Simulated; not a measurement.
## MgSe: the effect of functional

The system is MgSe.

```
CELL_PARAMETERS angstrom
0.00000 2.90832 2.90832
2.90832 0.00000 2.90832
2.90832 2.90832 0.00000
ATOMIC_POSITIONS crystal
Se 0.75000 0.75000 0.75000
Mg 0.00000 0.00000 0.00000
```

The cell comes from a database or a generator and needn't be the stable form of this composition.

The cell isn't the ideal one: volume scaled by 0.94.

Alike in all runs:

```yaml
Program: an electronic-structure code
Task: single point
Potentials_or_basis: built-in PAW
k_mesh: 8 × 8 × 8
Occupations: fermi-dirac, width 0.05 eV
Spin: no spin polarisation
```

```csv
functional,cutoff,gap on the mesh (eV),pressure (GPa)
LDA,420 eV (not typed: the program's choice for these potentials),2.67,1.5
PBEsol,420 eV (not typed: the program's choice for these potentials),?,?
r2SCAN,500 eV (not typed: the program's choice for these potentials),3.65,3.8
```

**Question.** What does the run with functional PBEsol give?

**Answer.** gap on the mesh 2.78 eV; pressure 3.3 GPa.

Caveats: the PAW data sets come from PBE, with cores solved anew for the run's functional, which leaves a small shift of forces and pressure.

A k mesh can miss the band edges.

Wall time of the runs with 2 atoms in the input: PBEsol single point, 1.3 s; LDA single point, 1.6 s; r2SCAN single point, 3.6 s. They ran on 2 threads of Intel Xeon at 2.7 GHz. This isn't a like-for-like benchmark. The hosts were shared, and the program was a development build.
